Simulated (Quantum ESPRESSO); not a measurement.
# TiRh in Quantum ESPRESSO: the effect of functional

TiRh:

```xyz
2
Lattice="3.1152 0.0000 0.0000 0.0000 3.1152 0.0000 0.0000 0.0000 3.1152" Properties=species:S:1:pos:R:3 pbc="T T T"
Rh    0.0000    0.0000    0.0000
Ti    1.5576    1.5576    1.5576
```

The cell comes from a database or a generator and needn't be the stable form of this composition.

Alike in all runs:

```yaml
Program: Quantum ESPRESSO 7.5
Task: phonons
Cutoff: 612 eV
Density_cutoff: 4898 eV
k_mesh: 6 × 6 × 6
Occupations: cold, width 0.2 eV
Spin: no spin polarisation
```

Each run relaxes the cell or the atoms first.

| functional | potentials or basis | relaxed volume (Å³/atom) | highest phonon frequency (cm⁻¹) |
| --- | --- | --- | --- |
| LDA | GBRV 1.5 LDA | ? | ? |
| PBEsol | GBRV 1.5 PBEsol | 14.51 | 190 |
| RPBE | GBRV 1.5 PBE | 15.38 | 171 |
| AM05 | GBRV 1.5 PBE | 14.49 | 195 |
| revPBE | GBRV 1.5 PBE | 15.29 | 173 |
| vdW-DF-cx | GBRV 1.5 PBE | 14.57 | 191 |

Task: What does the run with functional LDA give?

Result: Relaxed volume 14.15 Å³/atom; highest phonon frequency 191 cm⁻¹.

Caveats: the mesh is thin for the phonons of a metal; the potentials were made for another functional, which shifts forces and pressure (some runs).

Runs at the PBE level aren't shown here.

Wall-clock times: PBEsol phonon run, 3 min; LDA phonon run, 3.1 min; revPBE phonon run, 3.1 min; AM05 phonon run, 3.2 min; RPBE phonon run, 3.3 min; vdW-DF-cx phonon run, 7.4 min. They ran on one thread of Arm Neoverse V1. Each time covers all that its run computed. The hosts were shared, so the times are rough.
